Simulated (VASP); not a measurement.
## PrSb under changes of volume

One of the cells (32.816 Å³/atom); the others are scaled copies at fixed shape and fractional positions:

```xyz
2
Lattice="0.0000 3.2016 3.2016 3.2016 0.0000 3.2016 3.2016 3.2016 0.0000" Properties=species:S:1:pos:R:3 pbc="T T T"
Pr    0.0000    0.0000    0.0000
Sb    3.2016    3.2016    3.2016
```

* Program: VASP 6.6.1
* Functional: PBE
* Potentials or basis: VASP PAW PBE potentials, release 64 (Pr, Sb)
* Cutoff: 520 eV
* k mesh: 7 × 7 × 7
* Occupations: fermi-dirac, width 0.05 eV
* Spin: collinear spin, ferromagnetic start
* Starting moments: [2.0, 0.0] μB

| volume (Å³/atom) | energy over the lowest point (meV/atom) | pressure (GPa) | moment (μB per cell) |
| --- | --- | --- | --- |
| 30.242 | 161.70 | 4.2 | 1.98 |
| 30.886 | ? | ? | ? |
| 31.529 | 139.67 | 1.8 | 1.99 |
| 32.816 | 0.22 | 0.5 | 2.03 |
| 33.460 | 0.00 | -0.3 | 2.04 |
| 34.103 | 3.15 | -1.2 | 2.05 |

What does the run at 30.886 Å³/atom give?

Energy over the lowest point 148.22 meV/atom; pressure 2.9 GPa; moment 1.98 μB per cell.

The energies don't lie on one smooth curve, so no fit is given. The run at 31.529 Å³/atom lies farthest off, from a change of basis, grid or state.

Energies are extrapolated to zero smearing.

Caveats: the magnetic or orbital state may not be the lowest; without U or exact exchange the f levels are misplaced, which can close gaps and shift moments and volumes.

Timing: 6 timed runs behind this (PBE equation of state; inputs of 2 atoms) needed 2.6 to 5.4 min of wall time each (median 4.2 min), on one MPI rank of AMD EPYC 7R43 (Zen 3). Launch command: `mpirun -np 1 vasp_std > vasp.out`. The hosts were shared with other jobs, which can slow a run.
